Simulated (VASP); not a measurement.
Runs of VASP 6.6.1 on SnP. Symmetry: Fm-3m, No. 225, cubic system. Conventional cell: a = 5.559 Å, b = 5.559 Å, c = 5.559 Å, α = 90.00°, β = 90.00°, γ = 90.00°. Sn (site symmetry m-3m) has 6 P at 2.78 Å as nearest neighbours. P (site symmetry m-3m) has 6 Sn at 2.78 Å as nearest neighbours. The cell comes from a database or a generator and needn't be the stable form of this composition.

| task | level | potentials or basis | spin | fixed moment (μB) | cell | k mesh | cutoff (eV) | smearing | optimiser | monkhorst-Pack mesh | other keys | pressure (GPa) | moment (μB) | largest force (eV/Å) |
| --- | --- | --- | --- | --- | --- | --- | --- | --- | --- | --- | --- | --- | --- | --- |
| relaxation of the atoms | PW91 | VASP PAW PBE potentials, release 64 (Sn, P) | off | - | atoms relaxed from: atoms moved at random, drawn with an rms of 0.1 Å | 8 × 8 × 8 | 500 | fermi-dirac 0.05 eV | BFGS | - | - | 1.7 | - | 0.01 |
| band structure | r2SCAN+D4 | VASP PAW PBE potentials, release 64 (Sn_d, P) | off | - | as given | 8 × 8 × 8 | 520 | fermi-dirac 0.02 eV | - | - | - | (a) | - | - |
| phonons | LDA | VASP PAW LDA potentials, release 64 (Sn_d, P) | collinear, ferromagnetic start | - | relaxed | 6 × 6 × 6 | 600 | gaussian 0.1 eV | - | - | - | - | 0.00 | - |
| band structure | r2SCAN | VASP PAW PBE potentials, release 54 (Sn, P) | SOC, no magnetisation | - | as given | 6 × 6 × 6 | 500 | fermi-dirac 0.1 eV | - | - | - | -0.6 | - | - |
| density of states | PBEsol | VASP PAW PBE potentials, release 64 (Sn_d, P) | collinear, random start | 4 | atoms moved at random, drawn with an rms of 0.1 Å | 8 × 8 × 8 | 520 | tetrahedron | - | - | - | 22.3 | 4.00 | 0.26 |
| atomic charges | TPSS+TS | VASP PAW PBE potentials, release 64 (Sn_d_GW, P_GW) | SOC, no magnetisation | - | as given | 6 × 6 × 6 | 550 | fermi-dirac 0.05 eV | - | yes | IMIX = 1; AMIX = 0.1; shifted = yes; NBANDS = 20 | -1.0 | - | - |

Task: Fill in the values left out.

Result: (a) -1.5.

Caveats: the PAW data sets were made with another functional, which shifts forces and pressure a little (some runs); spin-orbit coupling is left out, which moves the levels of the heavy elements (some runs); pairwise dispersion overbinds metals, which lowers pressure and volume (some runs); the moment is held away from its start (some runs); the total moment is fixed, so each spin has its own Fermi level (some runs).

The runs don't all hold the same shells in valence.

Cost: 6 timed runs behind this needed 2.3 to 16 min of wall time each (median 3.3 min), on one MPI rank of AMD EPYC 9R45 (Zen 5) or Intel Xeon Platinum 8559C (Emerald Rapids). Of these: PW91 relaxation (2 atoms), 2.3 min; LDA phonon run, 3 min; r2SCAN+D4 band structure (2 atoms), 3.6 min; r2SCAN band structure with spin-orbit coupling (2 atoms), 11 min. Launch command of the longest: `mpirun -np 1 vasp_ncl > vasp.out`. This isn't a like-for-like benchmark. The hosts were shared, so the times are rough.
